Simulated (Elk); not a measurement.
KF (Carobbiite): equation of state with PBEsol

KF (Carobbiite):

```
K F
1.0
     0.00000    2.67185    2.67185
     2.67185    0.00000    2.67185
     2.67185    2.67185    0.00000
K F
1 1
Direct
  0.00000 0.00000 0.00000
  0.50000 0.50000 0.50000
```

```
Program             : Elk 11.2.3 (patched build)
Task                : equation of state
Functional          : PBEsol
Potentials or basis : APW+lo converged
rgkmax              : 10
k mesh              : 9 × 9 × 9
Occupations         : fermi-dirac, width 0.05 eV
Spin                : no spin polarisation
```

```yaml
Equilibrium_volume: 18.68 Å³/atom
Bulk_modulus: 33 GPa
Pressure_derivative_of_the_bulk_modulus: 4.9
```

Energy against volume, from the lowest point:
```csv
volume (Å³/atom),energy (meV/atom)
17.929,3.39
18.311,0.79
18.692,0.00
19.074,0.82
19.455,3.06
19.837,6.56
20.218,11.18
```

All runs of the series together: 3.1 min on 4 threads of Arm Neoverse V2, with other jobs on the host.
